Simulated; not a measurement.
**CdBr2 (R-3m): a single-point run**

Aim: a sound single-point run of CdBr2 (R-3m). The structure is shown as the input types it.

The COD entry's cell or inner coordinates are ideal or old and differ from later refinements, so a difference from it is no clean test against experiment.

Computed with an electronic-structure code (DFT PBE, scalar-relativistic, plane waves, PAW, unless a step's input says otherwise).

**1. The starting structure**

It takes space group R-3m (No. 166, trigonal). Conventional cell: a = 4.065 Å, b = 4.065 Å, c = 21.808 Å, α = 90.00°, β = 90.00°, γ = 120.00°. Cd (site symmetry -3m) is surrounded by 6 Br at 2.82 Å. Br (site symmetry 3m) is surrounded by 3 Cd at 2.82 Å.

Coordinates:

```
Cd Br
1.0
     2.03260    1.17352    7.26933
    -2.03260    1.17352    7.26933
     0.00000   -2.34705    7.26933
Cd Br
1 2
Direct
  0.00000 0.00000 0.00000
  0.26156 0.26156 0.26156
  0.73844 0.73844 0.73844
```

**2. The run**

Contents of input.yaml:

```yaml
crystal:
  lattice:
    - [2.032604603806, 1.17352481513, 7.269331468105]
    - [-2.032604603806, 1.17352481513, 7.269331468105]
    - [0.0, -2.34704963036, 7.269331468089]
  atoms:
    - { symbol: Cd, position: [0.0, 0.0, 0.0] }
    - { symbol: Br, position: [0.2615576575, 0.2615576575, 0.2615576575] }
    - { symbol: Br, position: [0.7384423425, 0.7384423425, 0.7384423425] }
basis:
  ecutwfc: 420
  ecutrho_ratio: 4
kpoints:
  mp_grid: { grid: [10, 10, 10] }
hamiltonian:
  xc: pbe
scf:
  occupations: { method: gaussian, width: 0.05 }
  mixing: { algorithm: broyden, beta: 0.95, ndim: 1, preconditioner: none }
  max_iter: 60
output:
  forces: true
  stress: true
```

Run with:

```
> dft run input.yaml --threads 2 --pin off --max-ram 2662MiB --backend cpu --events-out ev --progress --plain --runs-dir out
```

What happens when this is run?

The program finished normally. That alone doesn't make the input a sound one.

In the input, scf.mixing.algorithm is broyden; scf.mixing.beta is 0.95; scf.mixing.ndim is 1; scf.mixing.preconditioner is none. The risk: mixing too aggressive. Here it converged all the same; such a setting changes the road, not the converged state. Several mixing settings were changed at once, so this run can't tell how much each is to blame.

The test: delete scf.mixing.algorithm, scf.mixing.beta, scf.mixing.ndim and scf.mixing.preconditioner (the default then holds).

Run times: of two timed runs behind this (inputs of 3 atoms), the shorter took 3.3 s of wall time and the longer 24 s, on 2 threads of Intel Xeon Platinum 8488C (Sapphire Rapids). Among them: PBE single point, 24 s. The hosts were shared, so the times are rough. The program was a development build.
